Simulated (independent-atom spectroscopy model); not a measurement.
K₃CO₃F: microprobe k-ratios

Material: K₃CO₃F, density 2.504 g/cm³ (from a cell in the Crystallography Open Database). k-ratios are calculated against notional pure-element standards by Monte Carlo with 8000 tracks; absorption is included, secondary fluorescence is not, and H to Be give no line. Absorption of lines under 1 keV comes from tables that are poor there, so their k-ratios are uncertain by tens of per cent; lines near an edge of the matrix are ill-defined too.

Beam 20 keV at normal incidence, take-off angle 40°.

```
line  mass share (%)  k-ratio  k / mass fraction  escaping fraction  mean depth (nm)
K Kα            59.8    0.565               0.95               0.93             1100
C Kα             6.1   0.0392               0.64               0.16             1300
O Kα            24.5   0.0325               0.13               0.06             1300
F Kα             9.7   0.0143               0.15               0.09             1300
```

Run: 0.73 s of CPU time on 1 thread of Intel(R) Xeon(R) Processor @ 2.60GHz (shared host), peak memory 0.87 GiB. The time includes the standards where they had not yet been cached.
